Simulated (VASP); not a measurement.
SrSi2:

```
CELL_PARAMETERS angstrom
6.54341 0.00000 0.00000
0.00000 6.54341 0.00000
0.00000 0.00000 6.54341
ATOMIC_POSITIONS crystal
Sr 0.62500 0.37500 0.87500
Sr 0.37500 0.87500 0.62500
Sr 0.87500 0.62500 0.37500
Sr 0.12500 0.12500 0.12500
Si 0.82804 0.82804 0.82804
Si 0.57804 0.92196 0.07804
Si 0.92196 0.07804 0.57804
Si 0.07804 0.57804 0.92196
Si 0.42196 0.42196 0.42196
Si 0.17196 0.32804 0.67196
Si 0.67196 0.17196 0.32804
Si 0.32804 0.67196 0.17196
```

The cell comes from a database or a generator and needn't be the stable form of this composition.

* Program: VASP 6.6.1
* Task: relaxation of cell and atoms
* Functional: PBEsol
* Potentials or basis: VASP PAW PBE potentials, release 64 (Sr_sv, Si)
* Cutoff: 600 eV
* k mesh: 6 × 6 × 6
* Occupations: gaussian, width 0.1 eV
* Spin: no spin polarisation

At the start: pressure -1.3 GPa; volume 23.35 Å³/atom.

Question: Where does the relaxation end?

Answer: Over 7 steps the energy falls by 2.1 meV/atom and the volume is 22.85 Å³/atom (-2.1 %); space group P4_332 (No. 212, to 0.05 Å).

Step by step:
```
step  energy change (eV)  largest force (eV/Å)  pressure (GPa)  volume (Å³)
   1              0.0000                0.0282           -1.26       280.16
   2             -0.0221                0.0410            0.36       272.78
   3             -0.0237                0.0383            0.01       274.28
   4             -0.0242                0.0314            0.01       274.27
   5             -0.0251                0.0106            0.01       274.21
   6             -0.0242                0.0318            0.00       274.10
   7             -0.0252                0.0002            0.00       274.19
```

Final structure:
```
Sr Si
1.0
     6.49653    0.00000    0.00000
     0.00000    6.49653    0.00000
     0.00000    0.00000    6.49653
Sr Si
4 8
Direct
  0.62500 0.37500 0.87500
  0.37500 0.87500 0.62500
  0.87500 0.62500 0.37500
  0.12500 0.12500 0.12500
  0.82707 0.82707 0.82707
  0.57707 0.92293 0.07707
  0.92293 0.07707 0.57707
  0.07707 0.57707 0.92293
  0.42293 0.42293 0.42293
  0.17293 0.32707 0.67293
  0.67293 0.17293 0.32707
  0.32707 0.67293 0.17293
```

Caveat: the PAW data sets were made with another functional, which shifts forces and pressure a little.

Time and hardware: the PBEsol cell relaxation behind this (12 atoms in its input) took 16 min of wall time on one MPI rank of Intel Xeon 6975P-C (Granite Rapids). Launch command: `mpirun -np 1 vasp_std > vasp.out`. The host was shared, so the time is rough.
